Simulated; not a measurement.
The system is ScGa3.

```
CELL_PARAMETERS angstrom
4.09500 0.00000 0.00000
0.00000 4.09500 0.00000
0.00000 0.00000 4.09500
ATOMIC_POSITIONS crystal
Ga 0.50000 0.50000 0.00000
Ga 0.50000 0.00000 0.50000
Ga 0.00000 0.50000 0.50000
Sc 0.00000 0.00000 0.00000
```

- Program: an electronic-structure code
- Task: relaxation of cell and atoms
- Functional: revPBE
- Dispersion: D3(BJ)
- Potentials or basis: built-in PAW
- Cutoff: 420 eV (not typed: the program's choice for these potentials)
- k mesh: 7 × 7 × 7
- Occupations: fermi-dirac, width 0.05 eV
- Spin: no spin polarisation

At the start: volume 17.17 Å³/atom.

Task: Where does the relaxation end?

Result: It ends after 5 steps and the volume is 16.27 Å³/atom (-5.2 %); space group Pm-3m (No. 221, to 0.05 Å).

Step by step:
| step | energy change (eV) | largest force (eV/Å) | volume (Å³) |
| --- | --- | --- | --- |
| 1 | 0.0000 | 0.0000 | 68.67 |
| 2 | -0.0390 | 0.0000 | 63.65 |
| 3 | -0.0470 | 0.0000 | 65.28 |
| 4 | -0.0472 | 0.0000 | 65.10 |
| 5 | -0.0457 | 0.0000 | 65.10 |

Final structure:
```yaml
crystal:
  lattice:
    - [4.02270, 0.00000, 0.00000]
    - [0.00000, 4.02270, 0.00000]
    - [0.00000, 0.00000, 4.02270]
  atoms:
    - { symbol: Ga, position: [0.50000, 0.50000, 0.00000] }
    - { symbol: Ga, position: [0.50000, 0.00000, 0.50000] }
    - { symbol: Ga, position: [0.00000, 0.50000, 0.50000] }
    - { symbol: Sc, position: [0.00000, 0.00000, 0.00000] }
```

Caveat: the plane-wave basis is chosen anew once the cell has moved, so the energies of steps on either side of that aren't comparable; pairwise dispersion overbinds metals, which lowers pressure and volume; the PAW data sets come from PBE, with cores solved anew for the run's functional, which leaves a small shift of forces and pressure.

Cost: the revPBE+D3(BJ) cell relaxation behind this (4 atoms in its input) took 8.6 s of wall time on 2 threads of Arm Neoverse V2, with a peak memory of 0.38 GiB. Command: `dft run input.yaml --threads 2 --pin off --max-ram 5632MiB --backend cpu --events-out ev --progress --plain --runs-dir out`. The host was shared, so the time is rough. The program was a development build.
